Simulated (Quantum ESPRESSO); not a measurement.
## WSeS under changes of volume

One of the cells (34.673 Å³/atom); the others are scaled copies at fixed shape and fractional positions:

```
CELL_PARAMETERS angstrom
3.24783 0.00000 0.00000
-1.62392 2.81270 0.00000
0.00000 0.00000 22.77338
ATOMIC_POSITIONS crystal
W 0.33333 0.66667 0.45132
W 0.00000 0.00000 0.15055
Se 0.00000 0.00000 0.37720
Se 0.00000 0.00000 0.52538
S 0.33333 0.66667 0.21810
S 0.33333 0.66667 0.08305
```

```yaml
Program: Quantum ESPRESSO 7.5
Functional: PBEsol
Potentials_or_basis: GBRV 1.5 PBEsol
Cutoff: 762 eV
Density_cutoff: 6095 eV
k_mesh: 9 × 9 × 2
Occupations: fermi-dirac, width 0.05 eV
Spin: no spin polarisation
```

```csv
volume (Å³/atom),energy over the lowest point (meV/atom),gap on the mesh (eV)
32.593,17.99,0.93
33.286,4.72,0.88
33.980,0.00,0.84
34.673,2.94,0.79
35.367,12.73,0.75
36.060,?,?
36.754,50.10,0.68
```

**Question.** What does the run at 36.060 Å³/atom give?

**Answer.** Energy over the lowest point 28.67 meV/atom; gap on the mesh 0.71 eV.

Worked out: A Birch-Murnaghan fit of order 3 (a polynomial in V^(-2/3)) to the other rows has its minimum at 34.05 Å³/atom with B0 = V·E''(V) = 86 GPa and B' = 4.4 at fixed shape and positions, which overstates the stiffness. It gives 28.65 meV/atom at 36.060 Å³/atom, against the run's 28.67. A straight line through the other rows of the gap, of slope -2.09 eV per unit of ln V (its deformation potential), gives 0.71 eV, against the run's 0.71.

Energies are extrapolated to zero smearing.

Caveats: spin-orbit coupling is left out, which moves the levels of the heavy elements.

A mesh can miss the band edges.

Run times: 7 timed runs behind this (PBEsol single point; inputs of 6 atoms) took 96 s to 2 min of wall time each (median 1.7 min), on 2 MPI ranks of AMD EPYC 9R45 (Zen 5). Launch command: `OMP_NUM_THREADS=1 mpirun -n 2 pw.x -nk 2 -in pw.in > pw.out`. The hosts were shared with other jobs.
